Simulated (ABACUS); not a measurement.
Crystal: ThP.

```
CELL_PARAMETERS angstrom
0.00000 2.91200 2.91200
2.91200 0.00000 2.91200
2.91200 2.91200 0.00000
ATOMIC_POSITIONS crystal
Th 0.50000 0.50000 0.50000
P 0.00000 0.00000 0.00000
```

* Program: ABACUS 3.10.1
* Task: single point
* Functional: PBE
* Potentials or basis: PseudoDojo NC SR 0.4.1 PBE standard, unnamed-code NC actinides
* Cutoff: 952 eV
* Density cutoff: 3810 eV
* Basis: plane waves
* k mesh: 8 × 8 × 8
* Occupations: fermi-dirac, width 0.05 eV
* Spin: no spin polarisation

On this cell: pressure 2.1 GPa; largest force zero by symmetry; band gap on the k mesh none (metal or under the smearing width).

The same run follows on a disturbed copy (atoms moved at random, drawn with an rms of 0.05 Å):

```
Th P
1.0
     0.00000    2.91200    2.91200
     2.91200    0.00000    2.91200
     2.91200    2.91200    0.00000
Th P
1 1
Direct
  0.49412 0.51498 0.49895
  0.99780 0.00505 0.01382
```

What does the disturbed cell give?

The energy (extrapolated to zero smearing) moves by +7.1 meV/atom; pressure 2.2 GPa; largest force 0.478 eV/Å; band gap on the k mesh none (metal or under the smearing width).

Forces in eV/Å, atoms in the order of the input:
```
Th   0.116  0.440 -0.147
P   -0.116 -0.440  0.147
```

Stress tensor (GPa, compression positive):
```
 2.13 -0.03  0.01
-0.03  2.41  0.04
 0.01  0.04  2.14
```

Caveats: there are fewer bands than atomic start orbitals, so a level may be missed at k points of high symmetry; spin-orbit coupling is left out, which moves the levels of the heavy elements.

Of two timed runs behind this (PBE single point; inputs of 2 atoms), the shorter took 21 s of wall time and the longer 2.3 min, on 4 MPI ranks of Intel Xeon Platinum 8375C (Ice Lake). Launch command: `OMP_NUM_THREADS=1 mpirun -np 4 abacus > log`. The hosts were shared, so the times are rough.
